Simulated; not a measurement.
Theory: DFT PBE, scalar-relativistic, plane waves, PAW. Settings: cutoff 420 eV, Γ-centred meshes spaced at most about 0.3 Å⁻¹ (2π included), Gaussian smearing. No spin polarisation.

These are static total energies at zero pressure.

Compare these two cells of BBr₃, each relaxed at this level.

1. Space group R32 (No. 155), trigonal, a = 6.921 Å, c = 13.418 Å. B has 3 Br at 1.91 Å; Br is surrounded by 1 B at 1.91 Å.

2. Space group P6_3/m (No. 176), hexagonal, a = 7.072 Å, c = 7.983 Å. B is surrounded by 3 Br at 1.91 Å; Br has 1 B at 1.91 Å.

Task: Which form is favoured at zero pressure, and by what margin per atom?

Result: They are level within the accuracy (1 meV/atom apart, with cell 2 the lower in these runs). Cell 1 has space group R32 (No. 155), 46.4 Å³/atom and a gap of 3.81 eV on its mesh; cell 2 has space group P6_3/m (No. 176), 43.2 Å³/atom and a gap of 3.86 eV. Origin: cell 1, invented; cell 2, reached from a cell as deposited in COD, among other starts.

No dispersion correction is applied, so the spacing and binding between layers, chains or molecules are poorly described (R32, P6_3/m), and this can change margins and order among such cells. Kohn–Sham gaps at this level usually fall short of measured ones. Cells relaxed within their symmetry can be saddle points.
